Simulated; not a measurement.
Trial inputs on TiS

The reference input for the program (plane-wave DFT with PAW):

```yaml
crystal:
  lattice:
    - [3.2671707815, 0.0, 0.0]
    - [-1.6335853908, 2.8294528953, 0.0]
    - [0.0, 0.0, 3.21706211]
  atoms:
    - { symbol: Ti, position: [0.66666667, 0.33333333, 0.0], spin: 1.0 }
    - { symbol: S, position: [0.0, 0.0, 0.5] }
basis:
  ecutwfc: 420
kpoints:
  mp_grid: { grid: [6, 6, 4] }
hamiltonian:
  xc: pbe
scf:
  occupations: { method: gaussian, width: 0.1 }
  lower_state_search: "off"
output:
  forces: true
  stress: true
  eigenvalues: true
  populations: true
magnetization:
  spin_polarized: true
```

Command:

```bash
dft run input.yaml --threads 1 --pin off --max-ram 1331MiB --backend cpu --events-out ev --progress --plain --runs-dir out
```

The run converges in 15 SCF iterations on 21 irreducible k-points: pressure 0.25 GPa, no gap, cell moment 0.00 μB. It warns that the starting moments were lost.

Settings here are deliberately varied, not converged. Each trial's input is given as a difference from the reference's; energies are extrapolated to zero smearing where there is one, and pressure is positive in compression.

Trial 1:

```diff
 crystal:
   atoms:
-    - { symbol: Ti, position: [0.66666667, 0.33333333, 0.0], spin: 1.0 }
+    - { symbol: Ti, position: [0.6666666667, 0.3333333333, 0.0] }
 kpoints:
-  mp_grid: { grid: [6, 6, 4] }
+  mp_grid: { grid: [3, 3, 2] }
 scf:
-  occupations: { method: gaussian, width: 0.1 }
-  lower_state_search: "off"
+  occupations: { method: fermi_dirac, width: 0.073 }
 output:
-  populations: true
-magnetization:
-  spin_polarized: true
```

The run converges in 6 SCF iterations on 6 irreducible k-points: energy 63.3 meV per atom above the reference, pressure 0.47 GPa, no gap.

Trial 2:

```diff
 crystal:
   atoms:
-    - { symbol: Ti, position: [0.66666667, 0.33333333, 0.0], spin: 1.0 }
+    - { symbol: Ti, position: [0.6666666667, 0.3333333333, 0.0] }
 kpoints:
-  mp_grid: { grid: [6, 6, 4] }
+  mp_grid: { grid: [4, 4] }
 scf:
-  lower_state_search: "off"
+  max_iter: 67
 output:
-  populations: true
-magnetization:
-  spin_polarized: true
```

The program refuses the input:

```text
Error: YAML parse error: error: line 12 column 14: invalid length 2, expected an array of length 3
```

Trial 3:

```diff
 crystal:
   atoms:
-    - { symbol: Ti, position: [0.66666667, 0.33333333, 0.0], spin: 1.0 }
+    - { symbol: Ti, position: [0.6666666667, 0.3333333333, 0.0] }
 basis:
-  ecutwfc: 420
+  ecutwfc: "9 Ha"
 scf:
-  lower_state_search: "off"
 output:
-  populations: true
-magnetization:
-  spin_polarized: true
```

The run converges in 6 SCF iterations on 21 irreducible k-points: energy 680 meV per atom above the reference, pressure 4.82 GPa (unreliable at so low a cutoff), no gap. It warns that the cutoff lies under the recommended one, 420 eV for these potentials.